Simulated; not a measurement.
Run on NdSiRu

System: NdSiRu, a cell derived from the structure in space group 129 by a strain and random displacements, 6 atoms in the cell.

Input (lattice in Å, positions in fractions of it; a bare `kind: paw` takes the build's default datasets)
```yaml
crystal:
  lattice:
    - [4.190181, 0.047596, -0.022172]
    - [0.047596, 4.17034, 0.03165]
    - [-0.035961, 0.051332, 6.8436]
  atoms:
    - { symbol: Nd, position: [0.283977, 0.395721, 0.143612] }
    - { symbol: Nd, position: [0.763564, 0.882995, 0.80003] }
    - { symbol: Si, position: [0.283573, 0.372321, 0.631627] }
    - { symbol: Si, position: [0.756004, 0.889604, 0.288714] }
    - { symbol: Ru, position: [0.755996, 0.367752, 0.462732] }
    - { symbol: Ru, position: [0.274642, 0.884813, 0.455631] }
kpoints:
  mp_grid: { grid: [3, 3, 2] }
hamiltonian:
  xc: pbe
  pseudopotentials:
    kind: paw
    paw:
      Nd: "pseudopotentials/pbe/paw/dft_paw_generated_hard_1/Nd.paw"
      Ru: "pseudopotentials/pbe/paw/dft_paw_generated_hard_1/Ru.paw"
      Si: "pseudopotentials/pbe/paw/dft_paw_generated_hard_1/Si.paw"
scf:
  occupations: { method: fermi_dirac, width: 0.15 }
output:
  forces: true
  stress: true
```

All numbers below come from PBE, plane waves, PAW datasets (generated hard set) in a development build.

Output, in brief

- Plane-wave cutoff used: 700 eV
- Pressure: 24.4 kbar
- Largest force: 1.880 eV/Å on Ru5
- Smearing term TS: 340.7 meV/atom
- Valence electrons: 104
- Irreducible k-points: 10

```
atom  Fx (eV/Å)  Fy (eV/Å)  Fz (eV/Å)
 Nd1     -0.485     -0.042     -0.223
 Nd2      0.295     -0.192     -0.391
 Si3     -1.124      0.436      1.035
 Si4      0.938     -0.602     -0.865
 Ru5      1.542      1.074     -0.036
 Ru6     -1.167     -0.674      0.479
```

Stress tensor in GPa, compression positive:
```
 3.45 -1.93 -1.34
-1.93  2.60  1.08
-1.34  1.08  1.26
```

The stress includes the program's correction for the finite plane-wave basis.

The k-mesh is coarse, so these values belong to this mesh and can lie far from the converged ones. The open f shell is treated without spin here, so this is a model state and not the ground state.
